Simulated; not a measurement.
The calculation used DFT, PBE, PAW with the program's default frozen-core files, scalar-relativistic.

Each compound is held at the geometry listed; prototypes and MP cells needn't be known phases (conventional cell, sites, settings):

PbClF: P4/nmm, a = 4.11 Å, b = 4.11 Å, c = 7.23 Å, α = 90.00°, β = 90.00°, γ = 90.00°; Pb 2c (0.500 0.000 0.206), Cl 2c (0.500 0.000 0.648), F 2a (0.000 0.000 0.000); COD 1536802, reported; 5×5×3 k mesh, smearing 0.01 eV, no spin
Nb3Pb: Pm-3n, a = 5.32 Å, b = 5.32 Å, c = 5.32 Å, α = 90.00°, β = 90.00°, γ = 90.00°; Nb 6c (0.250 0.000 0.500), Pb 2a (0.000 0.000 0.000); COD 1522362, reported; 6×6×6 k mesh, smearing 0.05 eV, no spin
PbIF: P4/nmm, a = 4.24 Å, b = 4.24 Å, c = 8.80 Å, α = 90.00°, β = 90.00°, γ = 90.00°; Pb 2c (0.500 0.000 0.164), I 2c (0.500 0.000 0.663), F 2a (0.000 0.000 0.000); COD 2200401, measured; 5×5×3 k mesh, smearing 0.02 eV, no spin
PbBrF: P4/nmm, a = 4.18 Å, b = 4.18 Å, c = 7.59 Å, α = 90.00°, β = 90.00°, γ = 90.00°; Pb 2c (0.000 0.500 0.195), Br 2c (0.000 0.500 0.650), F 2a (0.500 0.500 0.000); COD 1010469, reported, may be off; 6×6×4 k mesh, smearing 0.02 eV, no spin

Semilocal functionals give too small gaps and can close them; gaps under 0.4 eV may also close off the mesh.

No spin–orbit coupling, which matters for the heavy atoms here.

Task: Order by the Bader charge on Pb, lowest value first.
A. Nb3Pb (Pm-3n)
B. PbIF (P4/nmm)
C. PbClF (P4/nmm)
D. PbBrF (P4/nmm)

Result: A (-0.87 e), B (+1.31 e), D (+1.39 e), C (+1.46 e).

Timing: 4 timed runs behind this (inputs of 6 to 8 atoms) needed 18 to 42 s of wall time each, on 2 to 4 threads (processor not recorded). The program was a development build.
